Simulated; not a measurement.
**Property card for InCu2**

The calculation used an electronic-structure code, DFT r2SCAN, scalar-relativistic, plane waves, PAW.

Plane waves to 500 eV, a k mesh through Γ of 12×12×8 on the computed 6-atom cell and Gaussian smearing (0.10 eV); no spin polarisation.

The structure is relaxed at this level of theory with its symmetry kept. Whether it is the stable form of this composition wasn't checked.

```cif
data_structure
_symmetry_space_group_name_H-M 'P6_3/mmc'
_symmetry_Int_Tables_number 194
_cell_length_a 4.4144
_cell_length_b 4.4144
_cell_length_c 5.2867
_cell_angle_alpha 90.000
_cell_angle_beta 90.000
_cell_angle_gamma 120.000
_cell_volume 89.22
loop_
_atom_site_label
_atom_site_type_symbol
_atom_site_symmetry_multiplicity
_atom_site_Wyckoff_symbol
_atom_site_fract_x
_atom_site_fract_y
_atom_site_fract_z
_atom_site_occupancy
In1 In 2 d 0.33333 0.66667 0.75000 1
Cu1 Cu 2 c 0.33333 0.66667 0.25000 1
Cu2 Cu 2 a 0.00000 0.00000 0.00000 1
```

Q: Formation energy from the elements' standard states (uncorrected)?

A: +0.064 eV/atom.

Q: Density of states at the Fermi level?

A: 1.08 states/eV per cell.

Q: Löwdin character within 0.5 eV of the Fermi level?

A: In 5p 48 %, Cu 3d 19 %, In 5s 13 %, Cu 4s 10 %, unprojected 10 %.

Q: Bulk modulus?

A: 114 GPa.

Q: Its pressure derivative?

A: 5.2.

Q: Bader charges (e)?

A: In (2 in the cell) 0.31, Cu (2 in the cell) -0.24, Cu (2 in the cell) -0.07.

Run times: 11 of the runs behind this took 11 s to 4.9 min of wall time each (median 2.2 min), on one thread of Arm Neoverse V1 or Intel Xeon Platinum 8259CL (Skylake/Cascade Lake), where recorded. Among them: r2SCAN fixed-volume relaxation (7 runs), 1.8 to 2.9 min each; r2SCAN single point, 3.4 min; r2SCAN cell relaxation, 4.9 min. This isn't a like-for-like benchmark. Some hosts were shared with other jobs. The program was a development build.
